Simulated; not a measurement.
The system is CuO (Tenorite).

```
Cu O
1.0
     2.34185   -1.71130    0.00000
     2.34185    1.71130    0.00000
    -0.85003    0.00000    5.05787
Cu O
2 2
Direct
  0.50000 0.00000 0.50000
  0.00000 0.50000 0.00000
  0.41840 0.58160 0.75000
  0.58160 0.41840 0.25000
```

```yaml
Program: an electronic-structure code
Task: relaxation of cell and atoms
Functional: r2SCAN
Potentials_or_basis: built-in PAW
Cutoff: "500 eV (not typed: the program's choice for these potentials)"
k_mesh: 10 × 10 × 5
Occupations: fermi-dirac, width 0.05 eV
Spin: no spin polarisation
Hubbard_terms: Cu d U = 1 eV
```

At the start: volume 10.13 Å³/atom.

Task: How do energy, volume and symmetry change on relaxing?

Result: It ends after 15 steps and the volume is 10.76 Å³/atom (+6.1 %); space group P4_2/mmc (No. 131, to 0.05 Å).

The path:
| step | energy change (eV) | largest force (eV/Å) | volume (Å³) |
| --- | --- | --- | --- |
| 1 | 0.0000 | 0.2608 | 40.54 |
| 2 | -0.0126 | 0.2188 | 40.78 |
| 3 | -0.0479 | 0.0768 | 41.19 |
| 4 | -0.0580 | 0.0136 | 43.08 |
| 5 | -0.0749 | 0.0582 | 42.84 |
| 6 | -0.0826 | 0.0022 | 42.82 |
| 7 | -0.0832 | 0.0021 | 42.84 |
| 8 | -0.0834 | 0.0010 | 42.85 |
| 9 | -0.0834 | 0.0004 | 42.86 |
| 10 | -0.0922 | 0.0001 | 42.86 |
| 11 | -0.0919 | 0.0530 | 43.48 |
| 12 | -0.0952 | 0.0002 | 43.03 |
| 13 | -0.0952 | 0.0002 | 43.03 |
| 14 | -0.0952 | 0.0003 | 43.03 |
| 15 | -0.0954 | 0.0002 | 43.03 |

Final structure:
```yaml
crystal:
  lattice:
    - [2.04620, -2.04400, 0.15888]
    - [2.04620, 2.04400, 0.15888]
    - [-0.39956, 0.00000, 5.11297]
  atoms:
    - { symbol: Cu, position: [0.50000, 0.00000, 0.50000] }
    - { symbol: Cu, position: [0.00000, 0.50000, 0.00000] }
    - { symbol: O, position: [0.49987, 0.50013, 0.75000] }
    - { symbol: O, position: [0.50013, 0.49987, 0.25000] }
```

Caveat: the plane-wave basis is chosen anew once the cell has moved, so the energies of steps on either side of that aren't comparable; the run has no spin polarisation; U without spin polarisation on a metal has little footing; the PAW data sets come from PBE, with cores solved anew for the run's functional, which leaves a small shift of forces and pressure.

Run time: the r2SCAN+U cell relaxation behind this (4 atoms in its input) took 3.1 min (wall time) on 2 threads of Arm Neoverse V2, with a peak memory of 0.7 GiB. The command was `dft run input.yaml --threads 2 --pin off --max-ram 5632MiB --backend cpu --events-out ev --progress --plain --runs-dir out`. The host was shared, and the program was a development build.
